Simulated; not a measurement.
Runs of the program on TlBi2. The structure is hexagonal, space group P6/mmm (No. 191). The conventional cell has a = 5.709 Å, b = 5.709 Å, c = 3.394 Å, α = 90.00°, β = 90.00°, γ = 120.00°. Bi (site symmetry -6m2) has 5 Bi at 3.30 to 3.39 Å and 6 Tl at 3.71 Å as nearest neighbours. Around Tl (site symmetry 6/mmm) lie 2 Tl at 3.39 Å and 12 Bi at 3.71 Å. The cell is a database's computed one.

```csv
level,cutoff (eV),gap on the mesh (eV),pressure (GPa),relaxed volume (Å³/atom)
LDA,420,none,0.0,29.64
PBE,420,none,0.0,32.56
BLYP,420,none,0.0,35.70
RPBE,420,none,0.0,(a)
r2SCAN,500,none,0.0,(b)
PBEsol,420,none,0.0,30.55
revPBE,420,none,0.0,33.48
```

Alike in all rows: task relaxation of cell and atoms; potentials or basis built-in PAW; no spin polarisation; cell relaxed; k mesh 6 × 6 × 8; smearing fermi-dirac 0.05 eV.

Fill in the values left out.

(a) 33.86; (b) 32.00.

Caveats: the plane-wave basis is chosen anew once the cell has moved, so the energies of steps on either side of that aren't comparable; spin-orbit coupling is left out, which moves the levels of the heavy elements; the PAW data sets come from PBE, with cores solved anew for the run's functional, which leaves a small shift of forces and pressure (some runs).

A k mesh can miss the band edges, and the runs leave out spin-orbit coupling on Bi, Tl.

A gap of «none» marks a metal or a gap under the smearing width.

Wall-clock times with 3 atoms in the input: PBEsol cell relaxation, 4.3 s; revPBE cell relaxation, 4.4 s; LDA cell relaxation, 4.4 s; RPBE cell relaxation, 4.7 s; BLYP cell relaxation, 4.9 s; PBE cell relaxation, 5.2 s; r2SCAN cell relaxation, 9.7 s. They ran on 2 threads of AMD EPYC 9R45 (Zen 5). The times give a sense of scale, and aren't a controlled comparison. The hosts were shared, and the program was a development build.
